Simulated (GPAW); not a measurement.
Here is a GPAW 26.7.0 calculation.

File run.py:

```python
import numpy as np
from ase.dft.bandgap import bandgap
from ase.io import read, write
from ase.units import Bohr, GPa
from gpaw import GPAW, PW
from gpaw.analyse.hirshfeld import HirshfeldPartitioning

atoms = read('Be.cif')

calc = GPAW(mode=PW(800),
            xc='revPBE',
            kpts={'size': (13, 14, 17), 'gamma': True},
            occupations={'name': 'fermi-dirac', 'width': 0.05},
            nbands=7,
            convergence={'density': 1e-05, 'energy': 1e-05},
            maxiter=150,
            legacy_gpaw=True,
            txt='gpaw.txt')
atoms.calc = calc
energy = atoms.get_potential_energy()
forces = atoms.get_forces()
stress = atoms.get_stress()
calc.write('gs.gpw')
write('result.traj', atoms)
print(f'Energy: {energy:.6f} eV')
print('Forces (eV/A):')
print(forces.round(4))
print('Stress (GPa):', (stress / GPa).round(3))
print('Fermi level:', round(calc.get_fermi_level(), 4), 'eV')
print(f'Gap: {bandgap(calc)[0]:.4f} eV, direct: {bandgap(calc, direct=True)[0]:.4f} eV')

hirshfeld = HirshfeldPartitioning(calc)
print('Hirshfeld charges:', *np.round(hirshfeld.get_charges(), 4))
print('Hirshfeld volume ratios:', *np.round(hirshfeld.get_effective_volume_ratios(), 4))

# fields on the real-space grid
write('density.cube', atoms, data=calc.get_pseudo_density() * Bohr**3)
write('potential.cube', atoms, data=calc.get_electrostatic_potential())
```

Contents of Be.cif:

```cif
data_Be
_cell_length_a 2.39596531
_cell_length_b 2.19901521
_cell_length_c 1.76039409
_cell_angle_alpha 102.24563755
_cell_angle_beta 109.14933482
_cell_angle_gamma 110.61795823
_space_group_name_H-M_alt 'P1'
_space_group_name_Hall 'P 1'
_space_group_IT_number 1
loop_
_space_group_symop_operation_xyz
'x,y,z'
loop_
_atom_site_label
_atom_site_type_symbol
_atom_site_symmetry_multiplicity
_atom_site_Wyckoff_symbol
_atom_site_fract_x
_atom_site_fract_y
_atom_site_fract_z
_atom_site_occupancy
Be1 Be 1 a 0.0000000000 0.0000000000 0.0000000000 1
```

Potentials or basis: the program's PAW data sets (release 1.2.1) made for this functional, pw.

Command:

```console
$ OMP_NUM_THREADS=1 python run.py
```

(1) What does it give for the band gap on the k mesh?

(2) What does it give for the pressure?

Results:

(1) none (metal or under the smearing width).

(2) 29.4 GPa.

Caveat: the pressure on the cell as given is tens of GPa.

Time and hardware: a run of the GPAW calculation behind this took 59 s on one thread of Arm Neoverse V1. The host was shared with other jobs, which can slow a run.
